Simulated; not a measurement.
MnAu, DFT, PBE, all-electron LAPW, scalar-relativistic, run on 1 thread of Arm Neoverse V2 on a shared host.

Structure from Materials Project entry mp-12675 (possibly hypothetical), not relaxed further. The listed cell was then made from it by scaling, straining or moving an atom.

Command: `dft run input.yaml --threads 1 --pin off --max-ram 3072MiB --backend cpu --events-out ev --progress --plain --runs-dir out`

```yaml
crystal:
  lattice:
    - [3.1565134543, 0.0, 0.0]
    - [0.0, 3.1565134543, 0.0]
    - [0.0, 0.0, 3.2764277544]
  atoms:
    - { symbol: Mn, position: [0.5, 0.5, 0.5], spin: 4.0 }
    - { symbol: Au, position: [0.0, 0.0, 0.0] }
magnetization:
  spin_polarized: true
kpoints:
  mp_grid: { grid: [10, 10, 10] }
scf:
  occupations: { method: fermi_dirac, width: 0.03 }
hamiltonian:
  xc: pbe
  pseudopotentials: { kind: all_electron, lapw: { basis_error: 0.00025 } }
output:
  forces: true
  stress: true
  eigenvalues: true
```

Question: How large is the problem that the program sets up?

Answer: 126 irreducible k-points, 373 plane waves at Γ, 38 bands.

Question: About how long does it take?

Answer: 110 s of wall time for 11 SCF iterations. Times on shared machines scatter by tens of per cent.

Question: And the same cell and mesh by frozen-core PAW, asked for forces, stress, eigenvalues, efg, write_density, write_potential, elf, on the same hardware?

Answer: 17 s.
